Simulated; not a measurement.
# HgSe: the band gap up the ladder of functionals

The task here is to estimate one member of a computed series from the others.

Program: an electronic-structure code. PAW datasets, plane waves. No spin polarisation and no zero-point or thermal motion.

## The structure to begin with

The cell was relaxed beforehand with r2SCAN+rVV10.

Space group P3_221 (No. 154), trigonal; conventional cell a = 4.300 Å, c = 9.806 Å, 26.17 Å³ an atom. Hg has 2 Se at 2.52 Å; Se has 2 Hg at 2.52 Å.

Structure file:

Space group P3_221 (No. 154). a = 4.300 Å, b = 4.300 Å, c = 9.806 Å, α = 90.00°, β = 90.00°, γ = 120.00°
| atom | site | symmetry | x | y | z |
| --- | --- | --- | --- | --- | --- |
| Hg | 3a | .2. | 0.0000 | 0.6982 | 0.3333 |
| Se | 3b | .2. | 0.0000 | 0.5134 | 0.8333 |

The first run:

The input, input.yaml:

```yaml
crystal:
  lattice:
    - [3.7237612981, -2.1499193868, 0.0013341356]
    - [3.7237612981, 2.1499193868, 0.0013341356]
    - [-0.0035574896, 0.0, 9.8056430146]
  atoms:
    - { symbol: Hg, position: [0.301648416, 0.698351584, 0.0] }
    - { symbol: Hg, position: [-0.0001703493, 0.3019862757, 0.6666671762] }
    - { symbol: Hg, position: [0.6980137243, 1.0001703493, 0.3333328238] }
    - { symbol: Se, position: [0.4864270121, 0.5135729879, 0.5] }
    - { symbol: Se, position: [0.9998316435, 0.4867659365, 0.166666479] }
    - { symbol: Se, position: [0.5132340635, 0.0001683565, 0.833333521] }
kpoints:
  mp_grid: { grid: [12, 12, 4] }
  band_path:
    path:
      - [[0.0, 0.0, 0.0], [0.499999593502, 0.4999990515037, -5.956289936194e-06], [0.3333330623347, 0.6666661246682, -5.95629316449e-06], [0.0, 0.0, 0.0], [-2.473759415138e-21, 2.132639686175e-21, 0.4999999999949], [0.499999593502, 0.4999990515037, 0.4999940437049], [0.3333330623347, 0.6666661246682, 0.4999940437017], [-2.473759415138e-21, 2.132639686175e-21, 0.4999999999949]]
      - [[0.499999593502, 0.4999990515037, 0.4999940437049], [0.499999593502, 0.4999990515037, -5.956289936194e-06]]
      - [[0.3333330623347, 0.6666661246682, 0.4999940437017], [0.3333330623347, 0.6666661246682, -5.95629316449e-06]]
    npoints: 10
hamiltonian:
  xc: pbe
scf:
  occupations: { method: fermi_dirac, width: 0.02 }
  n_extra_bands: 5
output:
  forces: true
  stress: true
  eigenvalues: true
```

The run is started by

```bash
$ dft run input.yaml --threads 2 --pin off --max-ram 29491MiB --backend cpu --events-out ev --progress --plain --runs-dir out
```

Among the steps run: PBE band path; Single point with r2SCAN; Single point with HSE06; Single point with PBE+SOC; PBE0; Single point with LDA; Single point with DDH-PBE0; r2SCANh.

One table of the session follows, with a row left open; its other results are not shown here.

| level | gap (eV) |
| --- | --- |
| PBE | 0.85 |
| r2SCAN | 1.07 |
| HSE06 | 1.45 |
| PBE+SOC | ? |
| PBE0 | 2.05 |
| LDA | 0.76 |
| DDH-PBE0 | 1.23 |
| r2SCANh | 1.52 |

**Question.** Estimate the row for PBE+SOC.

The run gave: gap (eV): 0.82. In the column «gap (eV)» it lies between LDA (0.76) and PBE (0.85).

Meshes: PBE 12×12×4, r2SCAN 12×12×4, HSE06 6×6×2, PBE+SOC 12×12×4, PBE0 6×6×2, LDA 12×12×4, DDH-PBE0 6×6×2, r2SCANh 6×6×2

What this shows: LDA gives the least gap, 0.76 eV, and PBE0 the largest, 2.05 eV. Against HSE06, PBE is short by 0.60 eV, at 58 % of it, and r2SCAN 74 %. PBE0 lies 0.60 eV above HSE06, which differs from it by screening the long-range exchange.

Caveats from the session: Warnings in the runs' records: structure snapped to symmetry, stress scf threshold loose, stress exchange threshold loose.

Run times: 8 timed runs behind this (inputs of 6 atoms) took 25 s to 3.5 min of wall time each (median 70 s), on 2 threads of AMD EPYC 7R13 (Zen 3), plus one NVIDIA H100 GPU for 5 of the runs. Among them: LDA single point, 25 s on 2 threads; PBE band structure, 39 s on 2 threads; r2SCAN single point, 44 s on 2 threads; HSE06 single point, 96 s on one NVIDIA H100 GPU, with 2 threads; PBE0 single point, 1.8 min on one NVIDIA H100 GPU, with 2 threads; r2SCANh single point, 1.8 min on one NVIDIA H100 GPU, with 2 threads. Each time covers all that its run computed. The hosts were shared, so the times are rough. The program was a development build.
